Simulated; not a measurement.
The cell is COD entry 9008860, as deposited and not checked against the literature; nothing was relaxed.

An input for AlN: DFT, PBE, all-electron LAPW, scalar-relativistic.

```yaml
crystal:
  lattice:
    - [3.1110021516, 0.0, 0.0]
    - [-1.5555010758, 2.6942068945, 0.0]
    - [0.0, 0.0, 4.978]
  atoms:
    - { symbol: Al, position: [0.3333333333, 0.6666666667, 0.0] }
    - { symbol: Al, position: [0.6666666667, 0.3333333333, 0.5] }
    - { symbol: "N", position: [0.3333333333, 0.6666666667, 0.385] }
    - { symbol: "N", position: [0.6666666667, 0.3333333333, 0.885] }
kpoints:
  mp_grid: { grid: [10, 10, 6] }
  band_path:
    path:
      - [0.0, 0.0, 0.0]
      - [0.5, 0.0, 0.0]
      - [0.3333333333, 0.3333333333, 0.0]
      - [0.0, 0.0, 0.0]
      - [0.0, 0.0, 0.5]
      - [0.5, 0.0, 0.5]
      - [0.3333333333, 0.3333333333, 0.5]
      - [0.0, 0.0, 0.5]
      - [0.5, 0.0, 0.5]
    npoints: 8
scf:
  occupations: { method: fermi_dirac, width: 0.03 }
hamiltonian:
  xc: pbe
  pseudopotentials: { kind: all_electron, lapw: { basis_error: 0.001 } }
output:
  forces: true
  stress: true
  eigenvalues: true
  fatbands: true
  populations: true
  dos: { projected: true, de: 0.2, e_range: [-14, 8] }
```

Set-up and iterations as logged by the program (the results part is left out, to be predicted):

```
Al: projections on atomic orbitals take those of the free atom 1s2 2s2 2p6 3s2 3p1, of charge +0.00 (hamiltonian.pseudopotentials.projection_atoms)
N: projections on atomic orbitals take those of the free atom 1s2 2s2 2p3, of charge +0.00 (hamiltonian.pseudopotentials.projection_atoms)
LAPW: plane waves up to 9.994 Å⁻¹, error target 1.0e-3 eV per atom; small_component_spin mean_spin; N in spheres of 0.904 Å, 7 of its electrons in bands, Dirac shells []; Al in spheres of 0.981 Å, 11 of its electrons in bands, Dirac shells []
Engine: dft
Pseudopotentials: kind: all_electron
Pseudopotential: Al, LAPW, valence charge 11, Koelling and Harmon's equation, gaussian nucleus
Pseudopotential: N, LAPW, valence charge 7, Koelling and Harmon's equation, gaussian nucleus
Functional definition: PBE
  parameter kappa = 0.804
  parameter beta = 0.06672455060314922
  exchange = pbe_x(kappa = kappa, mu = beta*pi^2/3)
  correlation = pbe_c(beta = beta)
Crystal: 4 atoms, lattice volume = 41.724 Å³
Basis set: ecut = 380.5236335081262 eV, 699 PW (Γ), exchange–correlation at level 2
Bands: 22, of which v1, the nominal top of the filled ones, is band 18 counted from 1 (17 counted from 0)
Symmetry: 12 space group operations
Space group: P63mc (ITA 186), of the structure as read, at distance tolerance 3.5e-5 Å
k-points: 56 of 600 (time reversal used)
Non-local potential: Al, projectors of the file, none
Non-local potential: N, projectors of the file, none
Initial density: superposition of atomic densities (chi_scale 0.1, normalization cell, long waves kept (reshape's long-wave potential 0.00 eV rms))
Initial wavefunctions: plane waves of lowest kinetic energy (no species holds an atomic orbital)
Functional: x = pbe(κ = 0.804, μ = 0.2195149727645171), c = pbe(β = 0.06672455060314922)
iter 1 solved again at ethr=3.12e-2 eV; its pass at ethr=1.00e-1 eV (dr2=1.12e1 eV) is discarded
SCF iter   1: F=—  HF=-16205.564366 eV  |F-HF|=—  |Δ(HF+E_count)|=         —  Δρ=1.50e-1  dr2=1.12e1  ethr=3.12e-2  ⟨swp⟩=2.0  Hψ=8443  notcnv=0
iter 2 solved again at ethr=1.25e-3 eV; its pass at ethr=3.12e-2 eV (dr2=4.50e-1 eV) is discarded
SCF iter   2: F=—  HF=-16200.853906 eV  |F-HF|=—  |Δ(HF+E_count)|=    4.71e0  Δρ=3.47e-2  dr2=4.49e-1  ethr=1.25e-3  ⟨swp⟩=2.2  Hψ=6592  notcnv=0  defer=1
SCF iter   3: F=—  HF=-16200.817606 eV  |F-HF|=—  |Δ(HF+E_count)|=         —  Δρ=2.67e-2  dr2=3.53e-1  ethr=1.25e-3  ⟨swp⟩=2.0  Hψ=3752  notcnv=0
the basis was enlarged: its passes take 702.5 KiB over the memory plan, 1 of 1 planned eigensolver slots
SCF iter   4: F=—  HF=-16200.803374 eV  |F-HF|=—  |Δ(HF+E_count)|=   1.42e-2  Δρ=8.25e-3  dr2=2.84e-2  ethr=9.80e-4  ⟨swp⟩=2.0  Hψ=3640  notcnv=0
SCF iter   5: F=—  HF=-16200.804161 eV  |F-HF|=—  |Δ(HF+E_count)|=   7.87e-4  Δρ=1.76e-3  dr2=1.44e-3  ethr=7.90e-5  ⟨swp⟩=2.0  Hψ=3752  notcnv=0
SCF iter   6: F=—  HF=-16200.804566 eV  |F-HF|=—  |Δ(HF+E_count)|=   4.05e-4  Δρ=3.82e-4  dr2=8.42e-5  ethr=4.01e-6  ⟨swp⟩=2.1  Hψ=3532  notcnv=0
SCF iter   7: F=—  HF=-16200.804615 eV  |F-HF|=—  |Δ(HF+E_count)|=   4.81e-5  Δρ=3.35e-5  dr2=4.70e-7  ethr=2.34e-7  ⟨swp⟩=3.0  Hψ=3917  notcnv=0
SCF iter   8: F=-16200.804615 eV  HF=-16200.804615 eV  |F-HF|=4.34e-9  |Δ(HF+E_count)|=   2.72e-7  Δρ=7.86e-6  dr2=2.41e-8  ethr=1.31e-9  ⟨swp⟩=3.0  Hψ=3929  notcnv=0
```

Question: What pressure will this run report?

Answer: 3.95 GPa (positive in compression).

Question: How large will the largest force be?

Answer: 0.181 eV/Å.

Question: Is there a band gap?

Answer: 4.16 eV, direct at Γ.

The run behind this (4 atoms in its input) took 25 s of wall time on one thread (processor not recorded). The program was a development build.
